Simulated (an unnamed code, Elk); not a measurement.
# ThSb by two all-electron programs

```
Th Sb
1.0
     0.00000    3.15900    3.15900
     3.15900    0.00000    3.15900
     3.15900    3.15900    0.00000
Th Sb
1 1
Direct
  0.00000 0.00000 0.00000
  0.50000 0.50000 0.50000
```

Atoms are numbered in the order listed.

The cell is COD entry 9008745, as deposited and not checked against the literature; nothing was relaxed.

Spin–orbit coupling is left out, though it moves levels of the heavy atoms by tenths of an eV or more.

Methods: DFT, PBE, all-electron LAPW, scalar-relativistic (unnamed code); DFT, PBE, all-electron APW+lo, Dirac cores, scalar-relativistic bands (Elk 11.2.3 with local patches).

For LAPW: a Γ-centred 10×10×10 k mesh, Fermi–Dirac smearing of 0.05 eV, basis error target 0.5 meV/atom, no spin polarisation. Elk uses a Γ-centred 9×9×9 k mesh, Fermi–Dirac smearing of 0.0816 eV, R·Kmax = 8 on the mean sphere radius, lmax = 10; local orbitals for empty d or f shells were added to the species files.

Levels are in eV from the Fermi level of each run, named by the unnamed code's filling and matched by band index.

```tsv
quantity	unnamed code	Elk	difference
third level below zero at X (0.500, 0.000, 0.500)	-1.772	-1.756	+0.016
highest filled level at X (0.500, 0.000, 0.500)	-1.427	-1.402	+0.025
lowest empty level at X (0.500, 0.000, 0.500)	1.342	1.380	+0.038
third empty level at X (0.500, 0.000, 0.500)	1.539	1.591	+0.052
third level below zero at U (0.625, 0.250, 0.625)	-2.466	-2.441	+0.025
highest filled level at U (0.625, 0.250, 0.625)	-0.440	-0.418	+0.022
lowest empty level at U (0.625, 0.250, 0.625)	1.192	1.235	+0.043
third empty level at U (0.625, 0.250, 0.625)	1.467	1.517	+0.050
third level below zero at L (0.500, 0.500, 0.500)	-4.980	-4.967	+0.013
highest filled level at L (0.500, 0.500, 0.500)	-3.053	-3.034	+0.019
lowest empty level at L (0.500, 0.500, 0.500)	0.688	0.732	+0.044
third empty level at L (0.500, 0.500, 0.500)	1.178	1.226	+0.048
```

**Question.** How closely do the listed levels (all under 8 eV) agree, and where least?

**Answer.** On average within 33 meV; the largest difference is 52 meV, for the third empty level at X (0.500, 0.000, 0.500). Mesh, smearing or basis can differ between the runs, so the differences give a measure of numerical error and don't rank the programs.

Wall times with 2 atoms in the input: unnamed code, 26 s on one thread (processor not recorded). The times give a sense of scale. Some hosts were shared with other jobs. The unnamed code was a development build.
